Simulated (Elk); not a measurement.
# Ag in Elk: electrostatic potential with PBEsol

Aim: the electrostatic potential of Ag with PBEsol.

All numbers are computed with Elk 11.2.3 (patched build); they aren't measurements. Logs are shortened: lines on timing, memory, paths and dates and some standing lists are left out, and cuts for length are marked.

### Step 1. The cell of the first run

The cell holds a slab with vacuum, 5 atoms: a = 2.946 Å, b = 2.946 Å, c = 24.605 Å, α = 90.00°, β = 90.00°, γ = 120.00°.

### Step 2. Electrostatic potential, PBEsol (the (0 0 1) slab of Ag, cut from the database cell, not relaxed)

elk.in reads:

```
tasks
  0
  43
  33
  53

xctype
  22

rgkmax
  7.0

gmaxvr
  12.0

lmaxo
  7

nempty
  8

epspot
  1e-06

epsengy
  1e-05

maxscl
  120

stype
  3

swidth
  0.001837466

plot3d
  0 0 0
  1 0 0
  0 1 0
  0 0 1
  11 11 88

tshift
  .false.

sppath
  './'

avec
  5.56731141446 0.00000000000 0.00000000000
  -2.78365570736 4.82143311577 0.00000000000
  0.00000000000 0.00000000000 46.49657822200

atoms
  1
  'Ag.in'
  5
  0.0000000000 0.0000000000 0.3048169667   0.000 0.000 0.000
  0.6666666667 0.3333333333 0.4023697588   0.000 0.000 0.000
  0.3333333334 0.6666666667 0.4999225509   0.000 0.000 0.000
  0.6666666667 0.3333333333 0.5976302412   0.000 0.000 0.000
  0.3333333334 0.6666666667 0.6951830333   0.000 0.000 0.000

ngridk
  8 8 1
```

Ag.in reads:

```
 'Ag'                                       : spsymb
 'silver'                                   : spname
  -47.0000                                  : spzn
   196631.6998                              : spmass
  0.291730E-06    2.6000    45.2731    600    : rminsp, rmt, rmaxsp, nrmt
  15                                        : nstsp
   1   0   1   2.00000  T                   : nsp, lsp, ksp, occsp, spcore
   2   0   1   2.00000  T
   2   1   1   2.00000  T
   2   1   2   4.00000  T
   3   0   1   2.00000  T
   3   1   1   2.00000  T
   3   1   2   4.00000  T
   3   2   2   4.00000  T
   3   2   3   6.00000  T
   4   0   1   2.00000  F
   4   1   1   2.00000  F
   4   1   2   4.00000  F
   4   2   2   4.00000  F
   4   2   3   6.00000  F
   5   0   1   1.00000  F
   1                                        : apword
    0.1500   0  F                           : apwe0, apwdm, apwve
   0                                        : nlx
   6                                        : nlorb
   0   2                                    : lorbl, lorbord
    0.1500   0  F                           : lorbe0, lorbdm, lorbve
    0.1500   1  F
   1   2                                    : lorbl, lorbord
    0.1500   0  F                           : lorbe0, lorbdm, lorbve
    0.1500   1  F
   2   2                                    : lorbl, lorbord
    0.1500   0  F                           : lorbe0, lorbdm, lorbve
    0.1500   1  F
   0   2                                    : lorbl, lorbord
    0.1500   0  F                           : lorbe0, lorbdm, lorbve
   -3.4920   0  T
   1   2                                    : lorbl, lorbord
    0.1500   0  F                           : lorbe0, lorbdm, lorbve
   -2.0961   0  T
   2   2                                    : lorbl, lorbord
    0.1500   0  F                           : lorbe0, lorbdm, lorbve
   -0.2735   0  T
```

Potentials or basis: APW+lo light.

On the command line:

```
OMP_NUM_THREADS=8 elk
```

INFO.OUT:

```text
┌─────────────────────────┐
│ Elk code version 11.2.3 │
└─────────────────────────┘

All units are atomic (Hartree, Bohr, etc.)

┌─────────────────────────────────────────────────┐
│ Ground-state run starting from atomic densities │
└─────────────────────────────────────────────────┘

Lattice vectors :
   5.567311414       0.000000000       0.000000000
  -2.783655707       4.821433116       0.000000000
   0.000000000       0.000000000       46.49657822

Reciprocal lattice vectors :
   1.128585207      0.6515889733      -0.000000000
   0.000000000       1.303177947       0.000000000
   0.000000000      -0.000000000      0.1351322086

Unit cell volume      :    1248.080664
Brillouin zone volume :   0.1987453381

Muffin-tin inner radius fraction :   0.1000000000E-01

Nuclei treated as point charges

Species : 1 (Ag)
 parameters loaded from : Ag.in
 name : silver
 nuclear charge    :   -47.00000000
 electronic charge :    47.00000000
 atomic mass :    196631.6998
 muffin-tin radius :    2.600000000
 number of radial points in muffin-tin :   1193
 inner part over the whole radius :   0.9869554211E-02
 number on inner part of muffin-tin    :    849
 approximate nuclear radius :   0.8648227117E-04
 number of mesh points to nuclear radius :    425
 atomic positions (lattice), magnetic fields (Cartesian) :
  1 :   0.00000000  0.00000000  0.30481697    0.00000000  0.00000000  0.00000000
  2 :   0.66666667  0.33333333  0.40236976    0.00000000  0.00000000  0.00000000
  3 :   0.33333333  0.66666667  0.49992255    0.00000000  0.00000000  0.00000000
  4 :   0.66666667  0.33333333  0.59763024    0.00000000  0.00000000  0.00000000
  5 :   0.33333333  0.66666667  0.69518303    0.00000000  0.00000000  0.00000000

Total number of atoms per unit cell :    5
Total muffin-tin volume :    368.1108832
 ratio of muffin-tin to unit cell volume :   0.2949415803

Spin treatment :
 spin-unpolarised

Number of Bravais lattice symmetries :   24
Number of crystal symmetries         :    6
Crystal has no inversion symmetry
Complex Hermitian eigensolver will be used

k-point grid :      8     8     1
k-point offset :    0.000000000       0.000000000       0.000000000
k-point set is reduced with full crystal symmetry group
Total number of k-points :       15

Muffin-tin radius times maximum |G+k| :    7.000000000
 using average radius
Maximum |G+k| for APW functions       :    2.692307692
Maximum (1/2)|G+k|²                   :    3.624260355
Maximum |G| for potential and density :    12.00000000
Constant for pseudocharge density :    8
 order of it for each species :   15
 order of it for pair densities of each species (exact exchange by exxq0 0: 16) :   10
Radial integration step length :    1

G-vector grid sizes :     24    24   180
Number of G-vectors :    36597

Maximum angular momentum used for
 APW functions            :    8
 outer part of muffin-tin :    7
 inner part of muffin-tin :    2

Total nuclear charge    :   -235.0000000
Total core charge       :    140.0000000
Total valence charge    :    95.00000000
Total excess charge     :    0.000000000
Total electronic charge :    235.0000000

Effective Wigner radius, rₛ :    1.082335893

Number of empty states         :     40
Total number of valence states :     88
Total number of core states    :    140

Third-order local-orbitals added for an l without core states : T
Total number of local-orbitals :     90

Exchange-correlation functional :     22     0     0
 PBEsol, Phys. Rev. Lett. 100, 136406 (2008)
 gradient requirement :    1
 generalised gradient approximation (GGA)
[... 18 lines left out ...]

Energies :
 Fermi                       :    -0.45436087422813E-01
 sum of occupied eigenvalues :     -15967.133138347
 electron kinetic            :      27780.698656895
 core electron kinetic       :      26815.917709354
 Coulomb                     :     -53621.952068405
 Coulomb potential           :     -42801.297486584
 nuclear-nuclear             :      10416.585262592
 electron-nuclear            :     -85325.306922185
 Madelung                    :     -32221.303325113
 xc potential                :     -946.53430865768
 exchange                    :     -718.99856980435
 correlation                 :     -14.198008013051
 electron entropic           :    -0.86642225435338E-03
 total energy                :     -26574.450855750

Density of states at Fermi energy :    83.04274630
 (states/Hartree/unit cell)

Estimated indirect band gap :   0.1963411401E-02
 from k-point 2 to k-point 1
Estimated direct band gap   :   0.1196918652E-01
 at k-point 5

Charges :
 core                        :    140.0000000
 valence                     :    95.00000000
 interstitial                :    6.098980034
 muffin-tins (core leakage)
  species : 1 (Ag)
   atom 1                    :    45.72815369     ( -0.3322269997E-06)
   atom 2                    :    45.80289086     ( -0.3322190096E-06)
   atom 3                    :    45.84626107     ( -0.3322179722E-06)
   atom 4                    :    45.80267591     ( -0.3322191162E-06)
   atom 5                    :    45.72103844     ( -0.3322276463E-06)
 total in muffin-tins        :    228.9010200
 total calculated charge     :    234.9957229
 total charge                :    235.0000000
 error                       :   0.4277120266E-02

┌─────────────────┐
│ Loop number : 2 │
└─────────────────┘

Energies :
 Fermi                       :    -0.44931953342704E-01
 sum of occupied eigenvalues :     -15967.278365772
 electron kinetic            :      27781.296553705
 core electron kinetic       :      26815.901649699
 Coulomb                     :     -53622.524125700
 Coulomb potential           :     -42802.662080896
 nuclear-nuclear             :      10416.585262592
 electron-nuclear            :     -85325.090408799
 Madelung                    :     -32221.193085252
 xc potential                :     -945.91283858041
 exchange                    :     -719.03649411103
 correlation                 :     -14.198225682237
 electron entropic           :    -0.86252985625843E-03
 total energy                :     -26574.463154318

Density of states at Fermi energy :    82.03814758
 (states/Hartree/unit cell)

Estimated indirect band gap :   0.2254522182E-02
 from k-point 8 to k-point 1
Estimated direct band gap   :   0.1163367518E-01
 at k-point 5

Charges :
 core                        :    140.0000000
 valence                     :    95.00000000
 interstitial                :    6.085681867
 muffin-tins (core leakage)
  species : 1 (Ag)
   atom 1                    :    45.73364802     ( -0.3322293196E-06)
   atom 2                    :    45.80248959     ( -0.3322204769E-06)
   atom 3                    :    45.84374290     ( -0.3322204094E-06)
   atom 4                    :    45.80502217     ( -0.3322201110E-06)
   atom 5                    :    45.72941545     ( -0.3322294191E-06)
 total in muffin-tins        :    228.9143181
 total calculated charge     :    234.9957278
 total charge                :    235.0000000
 error                       :   0.4272224372E-02

RMS change in Kohn-Sham potential (target) :   0.1365608011     (  0.1000000000E-05)
Absolute change in total energy (target)   :   0.1229856808E-01 (  0.1000000000E-04)

[... 23 loops left out; their totals and residuals stand in TOTENERGY.OUT and RMSDVS.OUT ...]

┌──────────────────┐
│ Loop number : 26 │
└──────────────────┘

Energies :
 Fermi                       :     0.11110750244082E-01
 sum of occupied eigenvalues :     -15963.221506604
 electron kinetic            :      27800.507648545
 core electron kinetic       :      26816.606821344
 Coulomb                     :     -53639.822191725
 Coulomb potential           :     -42798.213756066
 nuclear-nuclear             :      10416.585262592
 electron-nuclear            :     -85364.346845555
 Madelung                    :     -32240.715313692
 xc potential                :     -965.51539908280
 exchange                    :     -720.34982709275
 correlation                 :     -14.209576143146
 electron entropic           :    -0.73020269247691E-03
 total energy                :     -26573.874676618

Density of states at Fermi energy :    67.67485771
 (states/Hartree/unit cell)

Estimated indirect band gap :   0.3135102898E-02
 from k-point 14 to k-point 12
Estimated direct band gap   :   0.1526287338E-01
 at k-point 11

Charges :
 core                        :    140.0000000
 valence                     :    95.00000000
 interstitial                :    5.542059573
 muffin-tins (core leakage)
  species : 1 (Ag)
   atom 1                    :    45.85437615     ( -0.3322731565E-06)
   atom 2                    :    45.91419541     ( -0.3322729931E-06)
   atom 3                    :    45.92100226     ( -0.3322742259E-06)
   atom 4                    :    45.91381956     ( -0.3322729611E-06)
   atom 5                    :    45.85454704     ( -0.3322727906E-06)
 total in muffin-tins        :    229.4579404
 total calculated charge     :    234.9959272
 total charge                :    235.0000000
 error                       :   0.4072776698E-02

RMS change in Kohn-Sham potential (target) :   0.1656420395E-06 (  0.1000000000E-05)
Absolute change in total energy (target)   :   0.8546223398E-05 (  0.1000000000E-04)

Convergence targets achieved

┌──────────────────┐
│ Loop number : 27 │
└──────────────────┘

Energies :
 Fermi                       :     0.11110718668437E-01
 sum of occupied eigenvalues :     -15963.221509352
 electron kinetic            :      27800.507650794
 core electron kinetic       :      26816.606817226
 Coulomb                     :     -53639.822188025
 Coulomb potential           :     -42798.213791425
 nuclear-nuclear             :      10416.585262592
 electron-nuclear            :     -85364.346802974
 Madelung                    :     -32240.715292313
 xc potential                :     -965.51536872092
 exchange                    :     -720.34982695498
 correlation                 :     -14.209576142946
 electron entropic           :    -0.73020235369998E-03
 total energy                :     -26573.874670532

Density of states at Fermi energy :    67.67481937
 (states/Hartree/unit cell)

Estimated indirect band gap :   0.3135101550E-02
 from k-point 14 to k-point 12
Estimated direct band gap   :   0.1526286548E-01
 at k-point 11

Charges :
 core                        :    140.0000000
 valence                     :    95.00000000
 interstitial                :    5.542059819
 muffin-tins (core leakage)
  species : 1 (Ag)
   atom 1                    :    45.85437606     ( -0.3322740021E-06)
   atom 2                    :    45.91419541     ( -0.3322732312E-06)
   atom 3                    :    45.92100219     ( -0.3322733377E-06)
   atom 4                    :    45.91381929     ( -0.3322718456E-06)
   atom 5                    :    45.85454722     ( -0.3322737818E-06)
 total in muffin-tins        :    229.4579402
 total calculated charge     :    234.9959272
 total charge                :    235.0000000
 error                       :   0.4072776635E-02

┌──────────────────────────────┐
│ Self-consistent loop stopped │
└──────────────────────────────┘

Wrote STATE.OUT
```

Wall time 37 s (8 threads of Arm Neoverse V2, shared host); peak memory 0.46 GiB.

What came out:

```yaml
Free_energy: -723111.9677 eV
Band_gap_on_the_k_mesh: none (metal or under the smearing width)
Work_function: 4.75 eV
Density_of_states_at_the_Fermi_level: 2.49 states/eV per cell
```

Caveat: levels beside a vacuum are less certain in this program; the basis is light, so values aren't converged.
